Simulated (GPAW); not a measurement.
The system is MnI2.

```
I Mn
1.0
     4.16000    0.00000    0.00000
    -2.08000    3.60267    0.00000
     0.00000    0.00000    6.82000
I Mn
2 1
Cartesian
  2.0800 1.2009 5.1150
  0.0000 2.4018 1.7050
  0.0000 0.0000 0.0000
```

Base run:

```yaml
Program: GPAW 26.7.0
Functional: LDA
Potentials_or_basis: the program's PAW data sets (release 1.2.1) made for this functional
Cutoff: 600 eV
Basis: pw
k_mesh: 5 × 5 × 3
Occupations: fermi-dirac, width 0.05 eV
Spin: collinear spin, ferromagnetic start
Starting_moments: "[0.0, 0.0, 4.0] μB"
```

Its results: band gap on the k mesh 0.92 eV, indirect (least direct gap 1.02 eV); pressure -3.8 GPa; net moment 5.00 μB per cell; site moments I +0.08; Mn +4.25 μB; largest force 0.634 eV/Å.

The run is repeated on the same cell with these changes: functional from LDA to r2SCAN; potentials or basis from the program's PAW data sets (release 1.2.1) made for this functional to GPAW PAW data sets (gpaw-data 1.2.1). What comes out?

Band gap on the k mesh 2.17 eV, indirect (least direct gap 2.29 eV); pressure -0.3 GPa; net moment 5.00 μB per cell; site moments I +0.06; Mn +4.40 μB; largest force 0.330 eV/Å.

Caveats: spin-orbit coupling is left out, which moves the levels of the heavy elements; the cell's inner coordinates are idealised or old, which leaves forces on the atoms; the PAW data sets were made with another functional, which shifts forces and pressure a little (some runs).

A k mesh can miss the band edges.

Wall time of the runs with 3 atoms in the input: LDA band structure, 4.3 min; r2SCAN band structure, 13 min. They ran on one thread of Arm Neoverse V2. This isn't a like-for-like benchmark. The hosts were shared with other jobs.
